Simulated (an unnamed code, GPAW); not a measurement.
This is a calculation of CuNiAu for the unnamed code. The cell comes from a database or a generator and needn't be the stable form of this composition.

The input input.yaml:

```yaml
crystal:
  lattice:
    - [2.7458229106, 0.0, 0.0]
    - [-1.3729114553, 2.3779523948, 0.0]
    - [0.0, 0.0, 6.3409791168]
  atoms:
    - { symbol: Au, position: [0.3333333333, 0.6666666667, 0.997856] }
    - { symbol: Cu, position: [0.0, 0.0, 0.350923], spin: 0.6 }
    - { symbol: Ni, position: [0.6666666667, 0.3333333333, 0.651221], spin: 1.0 }
kpoints:
  mp_grid: { grid: [11, 11, 4] }
scf:
  occupations: { method: fermi_dirac, width: 0.05 }
hamiltonian:
  xc: pbesol
  pseudopotentials: { kind: all_electron, lapw: { basis_error: 0.001 } }
magnetization:
  spin_polarized: true
output:
  forces: true
  stress: true
  eigenvalues: true
  populations: true
```

Potentials or basis: all-electron LAPW, scalar-relativistic.

Launch:

```sh
$ dft run input.yaml --threads 4 --pin off --max-ram 12288MiB --backend cpu --events-out ev --progress --plain --runs-dir out
```

**Question.** What does the same run look like in GPAW 26.7.0 (ASE script)? Potentials or basis there: PAW data sets generated for this functional, cutoff 600 eV.

**Answer.** As run (cutoffs and basis follow the program's own potentials, and thresholds, step limits or extra output files can differ):

The input run.py:

```python
from ase import Atoms
from ase.dft.bandgap import bandgap
from ase.io import write
from ase.units import GPa
from gpaw import GPAW, PW, setup_paths

setup_paths.insert(0, '.')

atoms = Atoms(['Au', 'Cu', 'Ni'],
              cell=[[2.7458229106, 0.0, 0.0],
                    [-1.3729114553, 2.3779523948, 0.0],
                    [0.0, 0.0, 6.3409791168]],
              scaled_positions=[[0.3333333333, 0.6666666667, 0.997856],
                                [0.0, 0.0, 0.350923],
                                [0.6666666667, 0.3333333333, 0.651221]],
              pbc=True)
atoms.set_initial_magnetic_moments([0.0, 0.6, 1.0])

calc = GPAW(mode=PW(600),
            xc='PBEsol',
            kpts={'size': (11, 11, 4), 'gamma': True},
            occupations={'name': 'fermi-dirac', 'width': 0.05},
            nbands=36,
            convergence={'density': 1e-05, 'energy': 1e-05},
            maxiter=150,
            txt='gpaw.txt')
atoms.calc = calc
energy = atoms.get_potential_energy()
forces = atoms.get_forces()
stress = atoms.get_stress()
calc.write('gs.gpw')
write('result.traj', atoms)
print(f'Energy: {energy:.6f} eV')
print('Forces (eV/A):')
print(forces.round(4))
print('Stress (GPa):', (stress / GPa).round(3))
print('Moments:', calc.get_magnetic_moments().round(3))
print('Fermi level:', round(calc.get_fermi_level(), 4), 'eV')
print(f'Gap: {bandgap(calc)[0]:.4f} eV, direct: {bandgap(calc, direct=True)[0]:.4f} eV')
```

Potentials or basis: PAW data sets generated in the run's folder for this functional, pw.

Command:

```bash
$ gpaw-setup -f PBEsol Au Cu Ni
$ OMP_NUM_THREADS=1 python run.py
```

Both were run:

|  | unnamed code | GPAW |
| --- | --- | --- |
| Pressure | -7.2 GPa | -4.8 GPa |
| Net moment | 0.00 μB per cell | 0.00 μB per cell |

Where the unnamed code's input types no cutoff or centring, it takes its own default and a Γ-centred mesh.

The magnetic state is the one that the start led to; the real crystal's order can differ.

Pressure is positive in compression.

Wall times with 3 atoms in the input: PBEsol single point in the unnamed code, 86 s on 4 threads of Arm Neoverse V1. The hosts were shared, and the unnamed code was a development build.
